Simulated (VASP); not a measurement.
# EuS (Fm-3m) in VASP: further runs

The runs below take EuS through single point, relaxation of cell and atoms, with PBE.

Program: VASP 6.6.1. These are calculated values, not measurements. Logs are shortened: lines on timing, memory, paths and dates and some standing lists are left out, and cuts for length are marked.

## (1) The cell of the first run

It takes space group Fm-3m (No. 225, cubic). The conventional cell has a = 5.849 Å, b = 5.849 Å, c = 5.849 Å, α = 90.00°, β = 90.00°, γ = 90.00°. Within 3.9 Å of Eu (site symmetry m-3m) lie 6 S at 2.92 Å. Within 3.9 Å of S (site symmetry m-3m) lie 6 Eu at 2.92 Å.

## (2) Single point, PBE, collinear spin, ferromagnetic start

The input, INCAR:

```
ALGO = Normal ; EDIFF = 1E-6
ENCUT = 600 ; GGA = PE
GGA_COMPAT = False ; ISIF = 2
ISMEAR = 0 ; ISPIN = 2
LASPH = True ; LCHARG = False
LMAXMIX = 6 ; LORBIT = 11
LREAL = False ; LWAVE = False
MAGMOM = 7.39 0 ; NBANDS = 22
NELM = 200 ; PREC = Accurate
SIGMA = 0.15
```

The input, KPOINTS:

```
k-points
0
Gamma
  12 12 12
```

The input, POSCAR:

```
EuS
1.0
    0.0000000000      2.9245516345      2.9245516345
    2.9245516345      0.0000000000      2.9245516345
    2.9245516345      2.9245516345      0.0000000000
Eu S
1 1
Direct
    0.0000000000      0.0000000000      0.0000000000
    0.5000000000      0.5000000000      0.5000000000
```

Potentials or basis: VASP PAW PBE potentials, release 64 (Eu, S).

Command:

```console
cat potpaw_PBE.64/Eu/POTCAR potpaw_PBE.64/S/POTCAR > POTCAR
mpirun -np 1 vasp_std > vasp.out
```

OUTCAR:

```text
EDIFF = 1E-6
   ENCUT = 600
   GGA = PE
   ISIF = 2
   ISMEAR = 0
   ISPIN = 2
   LASPH = True
   LORBIT = 11
   LREAL = False
   NELM = 200
   PREC = Accurate

 ion  position               nearest neighbor table
   1  0.000  0.000  0.000-   2 2.92   2 2.92   2 2.92   2 2.92   2 2.92   2 2.92
   2  0.500  0.500  0.500-   1 2.92   1 2.92   1 2.92   1 2.92   1 2.92   1 2.92

  LATTYP: Found a face centered cubic cell.
 ALAT       =     5.8491032690

  Lattice vectors:

 A1 = (   0.0000000000,   2.9245516345,   2.9245516345)
 A2 = (   2.9245516345,   0.0000000000,   2.9245516345)
 A3 = (   2.9245516345,   2.9245516345,   0.0000000000)

Analysis of symmetry for initial positions (statically):
=====================================================================
 Subroutine PRICEL returns:
 Original cell was already a primitive cell.

 Routine SETGRP: Setting up the symmetry group for a
 face centered cubic supercell.

 Subroutine GETGRP returns: Found 48 space group operations
 (whereof 48 operations were pure point group operations)
 out of a pool of 48 trial point group operations.

The static configuration has the point symmetry O_h .

Analysis of symmetry for dynamics (positions and initial velocities):
=====================================================================
 Subroutine PRICEL returns:
 Original cell was already a primitive cell.

 Routine SETGRP: Setting up the symmetry group for a
 face centered cubic supercell.

 Subroutine GETGRP returns: Found 48 space group operations
 (whereof 48 operations were pure point group operations)
 out of a pool of 48 trial point group operations.

The dynamic configuration has the point symmetry O_h .

Analysis of structural, dynamic, and magnetic symmetry:
=====================================================================
 Subroutine PRICEL returns:
 Original cell was already a primitive cell.

 Routine SETGRP: Setting up the symmetry group for a
 face centered cubic supercell.

 Subroutine GETGRP returns: Found 48 space group operations
 (whereof 48 operations were pure point group operations)
 out of a pool of 48 trial point group operations.

The overall configuration has the point symmetry O_h .

 Subroutine INISYM returns: Found 48 space group operations
 (whereof 48 operations are pure point group operations),
 and found     1 'primitive' translations

----------------------------------------------------------------------------------------

                                     Primitive cell

  volume of cell :      50.0274

  direct lattice vectors                    reciprocal lattice vectors
     0.000000000  2.924551635  2.924551635    -0.170966378  0.170966378  0.170966378
     2.924551635  0.000000000  2.924551635     0.170966378 -0.170966378  0.170966378
     2.924551635  2.924551635  0.000000000     0.170966378  0.170966378 -0.170966378

  length of vectors
     4.135940585  4.135940585  4.135940585     0.296122453  0.296122453  0.296122453

  position of ions in fractional coordinates (direct lattice)
     0.000000000  0.000000000  0.000000000
     0.500000000  0.500000000  0.500000000

  ion indices of the primitive-cell ions
   primitive index   ion index
                 1           1
                 2           2

----------------------------------------------------------------------------------------

 KPOINTS: k-points

Automatic generation of k-mesh.
 Grid dimensions read from file:
 generate k-points for:   12   12   12

 Generating k-lattice:

  Cartesian coordinates                     Fractional coordinates (reciprocal lattice)
    -0.014247198  0.014247198  0.014247198     0.083333333  0.000000000  0.000000000
     0.014247198 -0.014247198  0.014247198     0.000000000  0.083333333  0.000000000
     0.014247198  0.014247198 -0.014247198     0.000000000  0.000000000  0.083333333

  Length of vectors
     0.024676871  0.024676871  0.024676871

  Shift w.r.t. Gamma in fractional coordinates (k-lattice)
     0.000000000  0.000000000  0.000000000

 Subroutine IBZKPT returns following result:
 ===========================================

 Found     72 irreducible k-points:

 Following reciprocal coordinates:
            Coordinates               Weight
  0.000000  0.000000  0.000000      1.000000
  0.083333  0.000000  0.000000      8.000000
  0.166667  0.000000  0.000000      8.000000
  0.250000  0.000000  0.000000      8.000000
  0.333333  0.000000  0.000000      8.000000
  0.416667  0.000000  0.000000      8.000000
[... 16 lines left out ...]
  0.500000  0.166667  0.000000     24.000000
 -0.416667  0.166667  0.000000     24.000000
 [... further k-points ...]
   k-points           NKPTS =     72   k-points in BZ     NKDIM =     72   number of bands    NBANDS=     22
   number of dos      NEDOS =    301   number of ions     NIONS =      2
   total plane-waves  NPLWV =  46656
   dimension x,y,z NGX =    36 NGY =   36 NGZ =   36
   dimension x,y,z NGXF=    72 NGYF=   72 NGZF=   72
   ions per type =               1   1
   NGX,Y,Z   is equivalent  to a cutoff of  14.47, 14.47, 14.47 a.u.
   NGXF,Y,Z  is equivalent  to a cutoff of  28.94, 28.94, 28.94 a.u.
 SYSTEM =  unknown system
   PREC   = accura    normal or accurate (medium, high low for compatibility)
   ISTART =      0    job   : 0-new  1-cont  2-samecut
   ICHARG =      2    charge: 1-file 2-atom 10-const
   ISPIN  =      2    spin polarized calculation?
   LNONCOLLINEAR =      F non collinear calculations
   LSORBIT =      F    spin-orbit coupling
   LASPH  =      T    aspherical Exc in radial PAW
   ENCUT  =  600.0 eV  44.10 Ry    6.64 a.u.   8.26  8.26  8.26*2*pi/ulx,y,z
   NELM   =    200;   NELMIN=  2; NELMDL= -5     # of ELM steps
   EDIFF  = 0.1E-05   stopping-criterion for ELM
   LREAL  =      F    real-space projection
   EDIFFG = 0.1E-04   stopping-criterion for IOM
   NSW    =      0    number of steps for IOM
   IBRION =     -1    ionic relax: 0-MD 1-quasi-New 2-CG
   NFREE  =      0    steps in history (QN), initial steepest desc. (CG)
   ISIF   =      2    stress and relaxation
   ISYM   =      2    0-nonsym 1-usesym 2-fastsym
   POTIM  = 0.5000    time-step for ionic-motion
   TEBEG  =    0.0;   TEEND  =   0.0 temperature during run
   PSTRESS=    0.0 pullay stress
   NELECT =      23.0000    total number of electrons
   NUPDOWN=      -1.0000    fix difference up-down
   EMIN   =  10.00;   EMAX   =-10.00  energy-range for DOS
   EFERMI =   0.00;   METHOD = LEGACY
   ISMEAR =     0;   SIGMA  =   0.15  broadening in eV -4-tet -1-fermi 0-gaus
   EFERMI_NEDOS =   21; number of points for ismear=-14 and -15
   IALGO  =     38    algorithm
   IMIX   =      4    mixing-type and parameters
     AMIX     =   0.40;   BMIX     =  1.00
     AMIX_MAG =   1.60;   BMIX_MAG =  1.00
  volume/ion in A,a.u.               =      25.01       168.80
  Fermi-wavevector in a.u.,A,eV,Ry     =   1.263518  2.387703 21.721403  1.596478
  Thomas-Fermi vector in A             =   2.396871
   LORBIT       =     11    0 simple, 1 ext, 2 COOP (PROOUT), +10 PAW based schemes
   GGA     = PE    functional components
   LHFCALC =     F    Hartree Fock is set to
   AEXX    =    0.0000 exact exchange contribution
   IVDW    =     0    specifies the selected vdW correction
   LEPSILON=     F    determine dielectric tensor
   LRPA    =     F    only Hartree local field effects (RPA)
 spin polarized calculation
 Gauss-broadening in eV      SIGMA  =   0.15
  energy-cutoff  :      600.00
  volume of cell :       50.03
 maximum number of plane-waves:      1700
 NGX is ok and might be reduce to    36
   NGX = 17   NGY = 17   NGZ = 17

 number of electron      23.0000003 magnetization       6.9539638

 Free energy of the ion-electron system (eV)
  ---------------------------------------------------
  ext. energy  EPLUGINS =         0.00000000
  ---------------------------------------------------
  free energy    TOTEN  =       -19.93134044 eV

  energy without entropy =      -19.91709776  energy(sigma->0) =      -19.92421910

 E-fermi :   4.6304     XC(G=0):  -9.9041

 val. band max:        4.6171702146   @ k =   0.0833   0.0000   0.0000
 cond. band min:       4.6316724781   @ k =   0.4167   0.3333   0.0000
 fundamental gap:      0.0145022635
 Fermi energy:         4.6303514561

 spin component 1

 k-point     1 :       0.0000    0.0000    0.0000
  band No.  band energies     occupation
      1     -36.8352      1.00000
      2     -15.5261      1.00000
      3     -15.5261      1.00000
      4     -15.5261      1.00000
      5      -9.0032      1.00000
      6       1.8109      1.00000
[... 14 lines left out ...]
     21       6.5609      0.00000
     22      12.1194      0.00000

 k-point     2 :       0.0833    0.0000    0.0000
  band No.  band energies     occupation
      1     -36.8341      1.00000
      2     -15.5561      1.00000
      3     -15.5281      1.00000
      4     -15.5281      1.00000
      5      -8.9395      1.00000
      6       1.5348      1.00000
[... 14 lines left out ...]
     21       6.8579      0.00000
     22      12.4118      0.00000

 k-point     3 :       0.1667    0.0000    0.0000
  band No.  band energies     occupation
      1     -36.8309      1.00000
      2     -15.6360      1.00000
      3     -15.5336      1.00000
      4     -15.5336      1.00000
      5      -8.7648      1.00000
      6       0.9042      1.00000
[... 14 lines left out ...]
     21       7.6073      0.00000
     22      13.1660      0.00000
[... 476 lines left out ...]
 k-point    23 :       0.5000    0.1667    0.0000
  band No.  band energies     occupation
      1     -36.8167      1.00000
      2     -15.8810      1.00000
      3     -15.6055      1.00000
      4     -15.5771      1.00000
      5      -8.1628      1.00000
      6      -0.5234      1.00000
[... 14 lines left out ...]
     21      11.0303      0.00000
     22      11.4423      0.00000

 k-point    24 :      -0.4167    0.1667    0.0000
  band No.  band energies     occupation
      1     -36.8164      1.00000
      2     -15.8870      1.00000
      3     -15.6176      1.00000
      4     -15.5684      1.00000
      5      -8.1298      1.00000
      6      -0.5968      1.00000
[... 14 lines left out ...]
     21      11.1212      0.00000
     22      12.1345      0.00000

 [... further k-points ...]

 spin component 2

 k-point     1 :       0.0000    0.0000    0.0000
  band No.  band energies     occupation
      1     -33.7695      1.00000
      2     -13.2834      1.00000
      3     -13.2834      1.00000
      4     -13.2834      1.00000
      5      -8.9858      1.00000
      6       1.9914      1.00000
[... 14 lines left out ...]
     21       9.3541      0.00000
     22      13.3262      0.00000

 k-point     2 :       0.0833    0.0000    0.0000
  band No.  band energies     occupation
      1     -33.7679      1.00000
      2     -13.3328      1.00000
      3     -13.2857      1.00000
      4     -13.2857      1.00000
      5      -8.9069      1.00000
      6       1.7213      1.00000
[... 14 lines left out ...]
     21       9.3770      0.00000
     22      13.5808      0.00000

 k-point     3 :       0.1667    0.0000    0.0000
  band No.  band energies     occupation
      1     -33.7636      1.00000
      2     -13.4609      1.00000
      3     -13.2920      1.00000
      4     -13.2920      1.00000
      5      -8.6961      1.00000
      6       1.1079      1.00000
[... 14 lines left out ...]
     21       9.4835      0.00000
     22      14.2879      0.00000
[... 476 lines left out ...]
 k-point    23 :       0.5000    0.1667    0.0000
  band No.  band energies     occupation
      1     -33.7439      1.00000
      2     -13.8179      1.00000
      3     -13.3859      1.00000
      4     -13.3471      1.00000
      5      -8.0505      1.00000
      6      -0.2554      1.00000
[... 14 lines left out ...]
     21      11.8365      0.00000
     22      12.4171      0.00000

 k-point    24 :      -0.4167    0.1667    0.0000
  band No.  band energies     occupation
      1     -33.7435      1.00000
      2     -13.8280      1.00000
      3     -13.4028      1.00000
      4     -13.3347      1.00000
      5      -8.0113      1.00000
      6      -0.3346      1.00000
[... 14 lines left out ...]
     21      12.1488      0.00000
     22      12.9948      0.00000

 [... further k-points ...]
[... 5 lines left out ...]
  --------------------------------------------------------------------------------------
  -------------------------------------------------------------------------------------
  Total       -0.0704212     -0.0704212     -0.0704212      0.0000000     -0.0000000      0.0000000
  in kB       -2.2553091     -2.2553091     -2.2553091      0.0000000     -0.0000000      0.0000000
  external PRESSURE =      -2.2553091 kB  Pullay stress =       0.0000000 kB

 VOLUME and BASIS-vectors are now :
 -----------------------------------------------------------------------------
  energy-cutoff  :      600.00
  volume of cell :       50.03
      direct lattice vectors                 reciprocal lattice vectors
     0.000000000  2.924551635  2.924551635    -0.170966378  0.170966378  0.170966378
     2.924551635  0.000000000  2.924551635     0.170966378 -0.170966378  0.170966378
     2.924551635  2.924551635  0.000000000     0.170966378  0.170966378 -0.170966378

 POSITION                                       TOTAL-FORCE (eV/Angst)
 -----------------------------------------------------------------------------------
      0.00000      0.00000      0.00000         0.000000      0.000000      0.000000
      2.92455      2.92455      2.92455        -0.000000     -0.000000     -0.000000
 -----------------------------------------------------------------------------------
    total drift:                               -0.000000      0.000000      0.000000

  FREE ENERGIE OF THE ION-ELECTRON SYSTEM (eV)
  ---------------------------------------------------
  free  energy   TOTEN  =       -19.9313404392 eV

  energy  without entropy=      -19.9170977604  energy(sigma->0) =      -19.92421910

 total charge

# of ion       s       p       d       f       tot
--------------------------------------------------
    1        2.030   5.758   0.344   6.626  14.758
    2        1.317   2.446   0.000   0.000   3.763
--------------------------------------------------
tot          3.346   8.204   0.344   6.626  18.521

 magnetization (x)

# of ion       s       p       d       f       tot
--------------------------------------------------
    1       -0.014  -0.112   0.099   6.590   6.563
    2       -0.007  -0.067   0.000   0.000  -0.075
--------------------------------------------------
tot         -0.022  -0.179   0.099   6.590   6.489
```

Wall time 2.8 min (1 thread of Intel Xeon 6975P-C (Granite Rapids), shared host); peak memory 0.35 GiB.

Results:

| Quantity | Value |
| --- | --- |
| Free energy | -19.9313 eV |
| Pressure | -0.2 GPa |
| Net moment | 6.95 μB per cell |
| Site moments | Eu +6.56; S -0.07 μB |
| Valence electrons inside the program's atomic spheres | Eu 14.76; S 3.76 |

Levels at points of the mesh, in eV from the Fermi level:
Spin up:
```
           k point  band 12  band 13  band 14  band 15  band 16  band 17  band 18  band 19
(0.00, 0.00, 0.00)    -0.29     0.08     0.08     0.08     1.01     1.01     1.01     1.09
(0.50, 0.00, 0.00)    -0.33    -0.33    -0.30    -0.28     3.08     3.37     3.78     3.78
(0.50, 0.50, 0.00)    -0.35    -0.35    -0.30    -0.09    -0.09     3.14     3.51     4.78
```
Spin down:
```csv
k point,band 6,band 7,band 8,band 9,band 10,band 11
"(0.00, 0.00, 0.00)",-2.64,-2.64,-2.64,1.74,1.79,1.79
"(0.50, 0.00, 0.00)",-5.31,-3.88,-3.88,2.88,4.03,4.03
"(0.50, 0.50, 0.00)",-3.76,-2.98,-2.98,-0.30,4.01,4.20
```

Caveat: spin-orbit coupling is left out, which moves the levels of the heavy elements; a cell with one magnetic atom can't hold antiferromagnetic order, which such compounds often take; semilocal functionals describe open f shells poorly, which spoils levels, moments and volumes. With open d or f shells a metallic result of PBE can be an artefact of self-interaction; +U or a hybrid may open a gap.

## (3) Relaxation of cell and atoms, PBE, collinear spin, ferromagnetic start

The input, INCAR:

```
ALGO = Normal
EDIFF = 1E-7
EDIFFG = -0.001
ENCUT = 600
GGA = PE
GGA_COMPAT = False
IBRION = 2
ISIF = 3
ISMEAR = 0
ISPIN = 2
LASPH = True
LCHARG = False
LMAXMIX = 6
LORBIT = 11
LREAL = False
LWAVE = False
MAGMOM = 7.39 0
NELM = 200
NELMIN = 4
NSW = 80
PREC = Accurate
SIGMA = 0.15
```

KPOINTS is that of step 2.

The input, POSCAR:

```
EuS
1.0
    0.0000000000      2.9252279760      2.9252279760
    2.9252279760      0.0000000000      2.9252279760
    2.9252279760      2.9252279760      0.0000000000
Eu S
1 1
Direct
    0.0000000000      0.0000000000      0.0000000000
    0.5000000000      0.5000000000      0.5000000000
```

Potentials or basis: VASP PAW PBE potentials, release 64 (Eu, S).

Command:

```console
cat potpaw_PBE.64/Eu/POTCAR potpaw_PBE.64/S/POTCAR > POTCAR
mpirun -np 1 vasp_std > vasp.out
```

It took 26 min on 1 thread of Intel Xeon 6975P-C (Granite Rapids), shared host; peak memory 0.38 GiB.

It converged, with:

* Free energy: -19.9315 eV
* Relaxed volume: 24.91 Å³/atom
* Relaxed cell: a = 4.130 Å, b = 4.130 Å, c = 4.130 Å, α = 60.00°, β = 60.00°, γ = 60.00°
* Space group after relaxing (to 0.1 Å): Fm-3m (No. 225)
* Energy gained by relaxing: 0.1 meV/atom
* Ionic steps: 36
* Pressure after relaxing: 0.0 GPa
* Net moment: 6.95 μB per cell
* Site moments: Eu +6.56; S -0.07 μB
* Valence electrons inside the program's atomic spheres: Eu 14.76; S 3.76

Step by step:
```tsv
step	energy change (eV)	largest force (eV/Å)	pressure (GPa)	volume (Å³)
1	0.0000	0.0000	-0.28	50.06
2	-0.0002	0.0000	0.06	49.75
3	-0.0002	0.0000	0.16	49.79
4	-0.0002	0.0000	-0.13	49.89
5	-0.0002	0.0000	-0.06	49.85
6	-0.0002	0.0000	-0.14	49.82
7	-0.0002	0.0000	-0.07	49.81
8	-0.0002	0.0000	-0.05	49.80
9	-0.0002	0.0000	-0.04	49.79
10	-0.0002	0.0000	-0.07	49.76
11	-0.0002	0.0000	0.02	49.76
12	-0.0002	0.0000	0.04	49.76
13	-0.0002	0.0000	0.03	49.76
14	-0.0002	0.0000	0.03	49.76
15	-0.0002	0.0000	0.03	49.76
16	-0.0002	0.0000	0.03	49.76
17	-0.0002	0.0000	0.03	49.76
18	-0.0002	0.0000	0.03	49.76
19	-0.0002	0.0000	0.03	49.76
20	-0.0002	0.0000	0.03	49.76
21	-0.0002	0.0000	0.03	49.76
22	-0.0002	0.0000	0.03	49.76
23	-0.0002	0.0000	0.03	49.76
24	-0.0002	0.0000	0.03	49.76
25	-0.0002	0.0000	0.03	49.76
26	-0.0002	0.0000	0.03	49.76
27	-0.0002	0.0000	0.03	49.76
28	-0.0002	0.0000	0.03	49.76
29	-0.0002	0.0000	0.03	49.76
30	-0.0002	0.0000	0.04	49.76
31	-0.0002	0.0000	0.04	49.77
32	-0.0002	0.0000	0.05	49.77
33	-0.0002	0.0000	0.06	49.78
34	-0.0002	0.0000	0.08	49.81
35	-0.0002	0.0000	-0.13	49.85
36	-0.0002	0.0000	0.00	49.82
```

Final structure:
```yaml
crystal:
  lattice:
    - [0.00000, 2.92058, 2.92058]
    - [2.92058, 0.00000, 2.92058]
    - [2.92058, 2.92058, 0.00000]
  atoms:
    - { symbol: Eu, position: [0.00000, 0.00000, 0.00000] }
    - { symbol: S, position: [0.50000, 0.50000, 0.50000] }
```

Levels at points of the mesh, in eV from the Fermi level:
Spin up:
| k point | band 11 | band 12 | band 13 | band 14 | band 15 | band 16 | band 17 | band 18 | band 19 |
| --- | --- | --- | --- | --- | --- | --- | --- | --- | --- |
| (0.00, 0.00, 0.00) | -0.29 | -0.29 | 0.08 | 0.08 | 0.08 | 1.01 | 1.01 | 1.01 | 1.12 |
| (0.50, 0.00, 0.00) | -0.43 | -0.34 | -0.34 | -0.30 | -0.28 | 3.10 | 3.39 | 3.80 | 3.80 |
| (0.50, 0.50, 0.00) | -0.37 | -0.35 | -0.35 | -0.30 | -0.09 | -0.09 | 3.15 | 3.54 | 4.81 |
Spin down:
| k point | band 6 | band 7 | band 8 | band 9 | band 10 | band 11 |
| --- | --- | --- | --- | --- | --- | --- |
| (0.00, 0.00, 0.00) | -2.64 | -2.64 | -2.64 | 1.76 | 1.78 | 1.78 |
| (0.50, 0.00, 0.00) | -5.32 | -3.88 | -3.88 | 2.88 | 4.03 | 4.03 |
| (0.50, 0.50, 0.00) | -3.76 | -2.98 | -2.98 | -0.31 | 4.01 | 4.20 |

Caveat: spin-orbit coupling is left out, which moves the levels of the heavy elements; a cell with one magnetic atom can't hold antiferromagnetic order, which such compounds often take; semilocal functionals describe open f shells poorly, which spoils levels, moments and volumes. With open d or f shells a metallic result of PBE can be an artefact of self-interaction; +U or a hybrid may open a gap.
